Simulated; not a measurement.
## Symmetry broken, then relaxed in GaN

Computed with DFT r2SCAN, scalar-relativistic, plane waves, PAW. Cutoff 500 eV, Γ-centred 8×8×8 k-points, Gaussian smearing of 0.05 eV. No spin polarisation. Energies are free energies at this smearing, counted from the undisturbed cell; pressure is positive in compression.

Zero of the scan (relaxed at this level; this zinc-blende form isn't the usual structure):

```xyz
2
Lattice="0.0000 2.2489 2.2489 2.2489 0.0000 2.2489 2.2489 2.2489 0.0000" Properties=species:S:1:pos:R:3 pbc="T T T"
Ga    0.0000    0.0000    0.0000
N     3.3734    3.3734    3.3734
```

The atoms are displaced (Å, in the unstrained cell):

| atom | ux | uy | uz |
| --- | --- | --- | --- |
| Ga1 | -0.044 | -0.049 | 0.280 |
| N2 | 0.044 | 0.049 | -0.280 |

The cell is strained by (-0.0083, -0.0230, -0.0256, 0.0356, 0.0294, 0.0180) (xx, yy, zz, yz, xz, xy; engineering shear). Cell and atoms are then relaxed.

Problem. Does the relaxation return to the undisturbed structure?

Solution. Yes (up to a choice of domain or origin): same space group and volume, and an energy 0.0 meV/atom from it. The disturbance itself cost 974.4 meV/atom. The final space group reads F-43m (tolerance 0.05 Å) and the volume changes by -0.01 %.

Final structure:

```yaml
crystal:
  lattice:
    - [0.00001, 2.24884, 2.24878]
    - [2.24902, 0.00003, 2.24876]
    - [2.24899, 2.24878, 0.00006]
  atoms:
    - { symbol: Ga, position: [0.00000, 0.00000, 0.99999] }
    - { symbol: N, position: [0.75000, 0.75000, 0.75001] }
```

The relaxation, step by step (energy from the first step; small jumps at an unchanged geometry come where the plane waves are selected anew for the new cell):

```tsv
step	ΔE (meV/atom)	largest force component (eV/Å)	pressure (GPa)
1	0.0	5.264	45.47
2	-413.5	4.083	17.62
3	-797.3	1.650	-4.12
4	-966.0	0.263	3.86
5	-973.8	0.003	0.50
6	-973.9	0.000	0.00
7	-974.4	0.000	0.02
```

Wall-clock times with 2 atoms in the input, where recorded: r2SCAN single point (2 runs), 2.7 to 4.3 s each on 1 to 2 threads; r2SCAN cell relaxation, 36 s on 2 threads. They ran on Intel Xeon 6975P-C (Granite Rapids) or Intel Xeon Platinum 8488C (Sapphire Rapids). Launch command of the longest: `dft run input.yaml --threads 2 --pin off --max-ram 5120MiB --backend cpu --events-out ev --progress --plain --runs-dir out`. Each time covers all that its run computed. The hosts were shared, and the program was a development build.
